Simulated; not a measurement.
A run of the program is set up as follows.

Contents of input.yaml:

```yaml
crystal:
  lattice:
    - [0.0, 2.92585, 2.92585]
    - [2.92585, 0.0, 2.92585]
    - [2.92585, 2.92585, 0.0]
  atoms:
    - { symbol: Hg, position: [0.0, 0.0, 0.0] }
    - { symbol: S, position: [0.75, 0.75, 0.75] }
hamiltonian:
  xc: pbe
  pseudopotentials: { kind: paw }
kpoints:
  mp_grid: { grid: [8, 8, 8] }
scf:
  occupations: { method: gaussian, width: 0.026 }
output:
  forces: true
  stress: true
  eigenvalues: true
```

Potentials or basis: built-in PAW.

Launch:

```console
$ dft run input.yaml --threads 2 --pin off --max-ram 5632MiB --backend cpu --events-out ev --progress --plain --runs-dir out
```

(1) Estimate the band gap on the k mesh.

(2) What does it give for the pressure?

Answers

(1) none (metal or under the smearing width).

(2) 4.3 GPa.

Run time: the PBE single point behind this (2 atoms in its input) took 2.1 s on 2 threads of Intel Xeon at 2.5 GHz (Skylake/Cascade Lake), with a peak memory of 0.34 GiB. The host was shared with other jobs. The program was a development build.
